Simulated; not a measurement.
**YbSe: frozen-core PAW against all-electron methods**

```yaml
crystal:
  lattice:
    - [0.00000, 2.93350, 2.93350]
    - [2.93350, 0.00000, 2.93350]
    - [2.93350, 2.93350, 0.00000]
  atoms:
    - { symbol: Yb, position: [0.00000, 0.00000, 0.00000] }
    - { symbol: Se, position: [0.50000, 0.50000, 0.50000] }
```

Atom numbers follow the list: Yb1, Se2.

Conventional cell: a = 5.867 Å, b = 5.867 Å, c = 5.867 Å, α = 90.00°, β = 90.00°, γ = 90.00°. Around Yb (atom 1) lie 6 Se at 2.93 Å. Around Se (atom 2) lie 6 Yb at 2.93 Å.

The cell is COD entry 1010894, as deposited and not checked against the literature; nothing was relaxed. It is an old determination, and later ones may differ.

Semilocal functionals without a Hubbard term describe localised f shells poorly; where the shell is localised, the real material differs.

Spin–orbit coupling is left out, though it moves levels of the heavy atoms by tenths of an eV or more.

Levels of theory: DFT, PBE, PAW with the program's default frozen-core files, scalar-relativistic; DFT, PBE, all-electron PAW with datasets made for the crystal, scalar-relativistic; DFT, PBE, all-electron LAPW, scalar-relativistic.

For PAW: a Γ-centred 11×11×11 k mesh, Fermi–Dirac smearing of 0.08 eV, cutoff 420 eV, no spin polarisation. The crystal-made all-electron datasets (AE datasets) take a cutoff of 340 eV at this cell. LAPW targets a basis error of 0.25 meV/atom. The runs share mesh, smearing and spin set-up. Plane-wave (PAW) pressures include the program's estimate of the Pulay term.

Stress and pressure are positive in compression.

Levels count from the Fermi level.

```csv
quantity,PAW,AE datasets,LAPW
pressure (GPa),-0.31,-0.29,-0.29
highest filled level at W (eV),-0.401,-0.401,-0.401
lowest empty level at W (eV),2.392,2.394,2.394
highest filled level at U (eV),-0.379,-0.380,-0.380
lowest empty level at U (eV),0.951,0.952,0.952
highest filled level at X (eV),-0.305,-0.305,-0.305
lowest empty level at X (eV),2.073,2.075,2.075
```

PAW's pressure differs from the LAPW value by -0.02 GPa. Datasets made for the crystal and LAPW share parts of one code, so their agreement isn't an independent check.

Run times: 3 timed runs behind this (inputs of 2 atoms) took 12 to 24 s of wall time each, on one thread (processor not recorded). The program was a development build.
